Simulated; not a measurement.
TiGa: relaxation of cell and atoms

Theory: DFT, r2SCAN, all-electron LAPW, scalar-relativistic.

Command: `dft run input.yaml --threads 1 --pin off --max-ram 2048MiB --backend cpu --events-out ev --progress --plain --runs-dir out` The run took about 170 s on 1 thread of a shared machine.

```yaml
crystal:
  lattice:
    - [2.8327539677, 0.0, 0.0]
    - [0.0, 2.8327539677, 0.0]
    - [0.0, 0.0, 4.0049056697]
  atoms:
    - { symbol: Ti, position: [0.5, 0.5, 0.5] }
    - { symbol: Ga, position: [0.0, 0.0, 0.0] }
kpoints:
  mp_grid: { grid: [12, 12, 8] }
scf:
  occupations: { method: fermi_dirac, width: 0.05 }
hamiltonian:
  xc: r2scan
  pseudopotentials: { kind: all_electron, lapw: { basis_error: 0.001 } }
output:
  forces: true
  stress: true
relax:
  f_tol: 0.005
  max_steps: 80
  cell: {}
```

Spin polarisation is left out, and whether a magnetic state lies lower isn't shown here.

Structure from Materials Project entry mp-2767 (possibly hypothetical). The listed cell was then made from it by scaling, straining or moving an atom.

Each frame lists the cell vectors (Å), then Cartesian positions (Å); symmetry keeps all forces zero. Free energies count from the first step, -76148.5424 eV.

The walk took 5 evaluations in all; steps that aren't listed are left out.

Step 1: E = 0.0 meV, P = -4.69 GPa

```
cell 2.8328 0.0000 0.0000 0.0000 2.8328 0.0000 0.0000 0.0000 4.0049
Ti    1.4164    1.4164    2.0025
Ga    0.0000    0.0000    0.0000
```

Step 2:

```
cell 2.7752 0.0000 0.0000 0.0000 2.7752 0.0000 0.0000 0.0000 3.9107
Ti    1.3876    1.3876    1.9554
Ga    0.0000    0.0000    0.0000
```

Problem. Give the energy, pressure of step 2.

Solution. E = -11.4 meV, P = 3.34 GPa
```
Ti    1.3876    1.3876    1.9554
Ga    0.0000    0.0000    0.0000
```

Problem. How does the relaxation end?

Solution. It converges, with a = 2.797 Å, b = 2.797 Å, c = 3.946 Å, α = 90.00°, β = 90.00°, γ = 90.00° (conventional cell, space group P4/mmm). The last solve (on a basis chosen afresh for the final cell, so its energy is not quite comparable) gives E = -19.2 meV, P = 0.00 GPa:
```
cell 2.7972 0.0000 0.0000 0.0000 2.7972 0.0000 0.0000 0.0000 3.9463
Ti    1.3986    1.3986    1.9731
Ga    0.0000    0.0000    0.0000
```
